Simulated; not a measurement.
## ¹⁷O nuclear quadrupole resonance in TeO2

Cell: a COD entry, its atoms then relaxed with PBE in this cell.

Space group P4_12_12 (No. 92); a = 4.7960, c = 7.6260 Å.

| site | Wyckoff | site symmetry | x | y | z |
| --- | --- | --- | --- | --- | --- |
| Te | 4a | ..2 | 0.0197 | 0.0197 | 0.0000 |
| O | 8b | 1 | 0.1363 | 0.2538 | 0.1905 |

One atom of each set is listed.

Method: Kohn–Sham DFT, PBE, plane waves and PAW, scalar-relativistic, 420 eV cutoff, Γ-centred 5×5×3 k-points, Fermi–Dirac smearing 0.02 eV.

¹⁷O: I = 5/2, Q = -25.58 mb (year-2017 value). Static lattice, zero field.

Q: The simulated lines lie at 1.41, 2.17 MHz. What are |C_Q|, η and |V_zz| at O?

A: For I = 5/2 and η = 0 the lines are 3|C_Q|/20 and twice that; η pulls their ratio below 2. Here |C_Q| = 7.57 MHz, η = 0.50 and |V_zz| = 12.24 × 10²¹ V/m². The calculation gives V_zz positive; the lines don't show the sign. The site has 2 Te at 1.92–2.13 Å, angle 137°.

At O V_zz points along the shorter of its two bonds, to Te (within 11°).

Without spin–orbit coupling the gradients at and beside Te can be off by some per cent, at some sites by more.

Run time: a run of the calculation behind this (12 atoms in its input) took 41 s of wall time on one thread of Arm Neoverse V2. Launch command: `dft run input.yaml --threads 1 --pin off --max-ram 2560MiB --backend cpu --events-out ev --progress --plain --runs-dir out`. The host was shared, and the program was a development build.
